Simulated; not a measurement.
Runs of the program on ScAl3. It takes space group Pm-3m (No. 221, cubic). The conventional cell has a = 4.088 Å, b = 4.088 Å, c = 4.088 Å, α = 90.00°, β = 90.00°, γ = 90.00°. Around Sc (site symmetry m-3m) lie 12 Al at 2.89 Å. Al (site symmetry 4/mmm) is surrounded by 4 Sc at 2.89 Å and 8 Al at 2.89 Å. The cell is a database's computed one.

```csv
task,level,cell,smearing,gap on the mesh (eV),pressure (GPa),relaxed volume (Å³/atom)
relaxation of cell and atoms,revPBE+D3(BJ),relaxed,fermi-dirac 0.05 eV,none,0.0,(b)
single point,PBE,as given,gaussian 0.027 eV,none,1.1,-
relaxation of cell and atoms,RPBE+D3(BJ),relaxed,fermi-dirac 0.05 eV,-,0.0,14.04
relaxation of cell and atoms,BLYP+D4,relaxed,fermi-dirac 0.05 eV,-,0.0,16.61
single point,PBE,as given,gaussian 0.028 eV,none,1.1,-
relaxation of cell and atoms,BLYP+D3(BJ),relaxed,fermi-dirac 0.05 eV,-,0.0,(a)
relaxation of cell and atoms,revPBE+D4,relaxed,fermi-dirac 0.05 eV,-,0.0,16.62
relaxation of cell and atoms,RPBE+D4,relaxed,fermi-dirac 0.05 eV,none,0.0,16.59
```

Alike in all rows: potentials or basis built-in PAW; no spin polarisation; k mesh 7 × 7 × 7; cutoff (eV) 420.

**Question.** Fill in the values left out.

**Answer.** (a) 16.12; (b) 16.28.

Caveats: the plane-wave basis is chosen anew once the cell has moved, so the energies of steps on either side of that aren't comparable (some runs); the PAW data sets come from PBE, with cores solved anew for the run's functional, which leaves a small shift of forces and pressure (some runs); pairwise dispersion overbinds metals, which lowers pressure and volume (some runs); the volume moved by over 15 % (some runs).

A gap of «none» marks a metal or a gap under the smearing width.

Wall time of the runs with 4 atoms in the input: PBE single point (2 runs), 0.71 to 0.72 s each; BLYP+D3(BJ) cell relaxation, 2.5 s; revPBE+D3(BJ) cell relaxation, 2.7 s; revPBE+D4 cell relaxation, 2.7 s; BLYP+D4 cell relaxation, 2.8 s; RPBE+D4 cell relaxation, 2.9 s; RPBE+D3(BJ) cell relaxation, 3.8 s. They ran on 2 threads of Intel Xeon Platinum 8488C (Sapphire Rapids). This isn't a like-for-like benchmark. The hosts were shared, so the times are rough. The program was a development build.
